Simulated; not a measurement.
# ScPt: pressure against volume

One table from this session's results is given with a row withheld; the runs are named, their logs left out.

Computed with an electronic-structure code (DFT PBE, scalar-relativistic, unless a step's input says otherwise).

### The starting structure

It takes space group Pm-3m (No. 221, cubic). Conventional cell: a = 3.270 Å, b = 3.270 Å, c = 3.270 Å, α = 90.00°, β = 90.00°, γ = 90.00°. Around Sc (site symmetry m-3m) lie 8 Pt at 2.83 Å. Around Pt (site symmetry m-3m) lie 8 Sc at 2.83 Å.

Coordinates:

```xyz
2
Lattice="3.2700 0.0000 0.0000 0.0000 3.2700 0.0000 0.0000 0.0000 3.2700" Properties=species:S:1:pos:R:3 pbc="T T T"
Sc    1.6350    1.6350    1.6350
Pt    0.0000    0.0000    0.0000
```

The cell is a deposited one (Crystallography Open Database entry 1537628); the temperature and pressure of the measurement aren't taken into account, and nothing was relaxed.

Atoms are numbered in the order of the input: Sc1, Pt2.

Set-up of the first run:

Contents of input.yaml:

```yaml
crystal:
  lattice:
    - [3.2038144264, 0.0, 0.0]
    - [0.0, 3.2038144264, 0.0]
    - [0.0, 0.0, 3.2038144264]
  atoms:
    - { symbol: Sc, position: [0.5, 0.5, 0.5] }
    - { symbol: Pt, position: [0.0, 0.0, 0.0] }
kpoints:
  mp_grid: { grid: [11, 11, 11] }
scf:
  occupations: { method: fermi_dirac, width: 0.08 }
hamiltonian:
  xc: pbe
  pseudopotentials: { kind: all_electron, lapw: { basis_error: 0.00025 } }
output:
  forces: true
  stress: true
  eigenvalues: true
```

Among the steps run: Volume × 0.9405, LAPW; Volume × 0.9405, PAW; Volume × 0.9405, crystal datasets; Volume × 0.97, LAPW; Volume × 0.97, PAW; Volume × 1.03, LAPW; Volume × 1.03, PAW; Volume × 1.06, LAPW; Volume × 1.06, PAW; Volume × 1.06, crystal datasets.

One table of the session follows, with a row left open; its other results are not shown here.

It belongs to the step «The equation of state». 

| method | volume (Å³/atom) | pressure (GPa) |
| --- | --- | --- |
| LAPW | 16.443 | 15.26 |
| LAPW | 16.958 | 9.41 |
| LAPW | 17.483 | 4.32 |
| LAPW | 18.007 | -0.02 |
| LAPW | 18.532 | -3.72 |
| PAW | 16.443 | 15.25 |
| PAW | 16.958 | 9.40 |
| PAW | 17.483 | 4.31 |
| PAW | 18.007 | ? |
| PAW | 18.532 | -3.73 |
| crystal datasets | 16.443 | 15.26 |
| crystal datasets | 17.483 | 4.32 |
| crystal datasets | 18.532 | -3.71 |

Estimate the missing values for PAW, 18.007.

**Answer.** pressure (GPa): -0.03. In the column «pressure (GPa)» it lies between crystal datasets, 18.532 (-3.71) and LAPW, 18.007 (-0.02).

Limits of these values: Warnings in the runs' records: gradients without spin orbit, crystal datasets made.

Time and hardware: 13 timed runs behind this (inputs of 2 atoms) needed 3.3 to 28 s of wall time each (median 12 s), on one thread (processor not recorded). The program was a development build.
